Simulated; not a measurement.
**LaTaO4 (Cmc2_1): a single-point run**

Aim: a sound single-point run of LaTaO4 (Cmc2_1). The structure is shown as the input types it.

Method: DFT PBE, scalar-relativistic, plane waves, PAW.

2 further runs of the same task are left out: 2 that didn't finish.

## Step 1: The system as given

Symmetry: Cmc2_1, No. 36, orthorhombic system. Conventional cell: a = 3.969 Å, b = 14.982 Å, c = 5.669 Å, α = 90.00°, β = 90.00°, γ = 90.00°. Around La (site symmetry m) lie 7 O at 2.39 to 2.71 Å. Ta (site symmetry m) is surrounded by 6 O at 1.92 to 2.10 Å. Around O (site symmetry m) lie 1 Ta at 2.08 Å and 3 La at 2.39 to 2.44 Å. O (site symmetry m) has 1 Ta at 1.92 Å and 3 La at 2.55 to 2.71 Å as nearest neighbours. O (site symmetry m) has 2 Ta at 2.00 Å and 1 La at 2.69 Å as nearest neighbours. Around O (site symmetry m) lie 2 Ta at 1.92 to 2.10 Å.

As a file:

```
CELL_PARAMETERS angstrom
1.98469 -7.49092 0.00000
1.98469 7.49092 0.00000
0.00000 0.00000 5.66889
ATOMIC_POSITIONS crystal
La 0.82453 0.17547 0.82977
La 0.17547 0.82453 0.32977
Ta 0.58458 0.41542 0.78111
Ta 0.41542 0.58458 0.28111
O 0.69834 0.30166 0.57165
O 0.30166 0.69834 0.07165
O 0.66346 0.33654 0.04794
O 0.33654 0.66346 0.54794
O 0.08850 0.91150 0.74554
O 0.91150 0.08850 0.24554
O 0.52834 0.47166 0.44198
O 0.47166 0.52834 0.94198
```

## Step 2: Input and run

input.yaml reads:

```yaml
crystal:
  lattice:
    - [1.9846912203, -7.4909237886, 0.0]
    - [1.9846912203, 7.4909237886, 0.0]
    - [0.0, 0.0, 5.6688932121]
  atoms:
    - { symbol: La, position: [0.8245263226, 0.1754736774, 0.8297735888] }
    - { symbol: La, position: [0.1754736774, 0.8245263226, 0.3297735888] }
    - { symbol: Ta, position: [0.5845755208, 0.4154244792, 0.7811135752] }
    - { symbol: Ta, position: [0.4154244792, 0.5845755208, 0.2811135752] }
    - { symbol: O, position: [0.6983404506, 0.3016595494, 0.5716547241] }
    - { symbol: O, position: [0.3016595494, 0.6983404506, 0.0716547241] }
    - { symbol: O, position: [0.66346101, 0.33653899, 0.0479373374] }
    - { symbol: O, position: [0.33653899, 0.66346101, 0.5479373374] }
    - { symbol: O, position: [0.0884980435, 0.9115019565, 0.7455413391] }
    - { symbol: O, position: [0.9115019565, 0.0884980435, 0.2455413391] }
    - { symbol: O, position: [0.528336053, 0.471663947, 0.4419794353] }
    - { symbol: O, position: [0.471663947, 0.528336053, 0.9419794353] }
basis:
  ecutwfc: 420
  ecutrho_ratio: 4
kpoints:
  mp_grid: { grid: [6, 6, 4] }
hamiltonian:
  xc: pbe
scf:
  occupations: { method: gaussian, width: 0.05 }
  convergence: { dr2_threshold: 1.0e-20 }
  max_iter: 100
output:
  forces: true
  stress: true
```

The run is started by

```
> dft run input.yaml --threads 4 --pin off --max-ram 8192MiB --backend cpu --events-out ev --progress --plain --runs-dir out
```

Q: Will this input give a usable result? If not, why, and what should change?

This run ends as converged. That alone doesn't make the input a sound one.

In the input, scf.convergence.dr2_threshold is 1.0e-20. The risk: threshold needlessly tight. Once met, so tight a threshold does no harm; it costs cycles.

Run again and compare: delete scf.convergence.dr2_threshold (the default then holds).

Run times: of two timed runs behind this (inputs of 12 atoms), the shorter needed 19 s of wall time and the longer 83 s, on 4 threads of Arm Neoverse V2. Of these: PBE single point, 83 s. The hosts were shared with other jobs. The program was a development build.
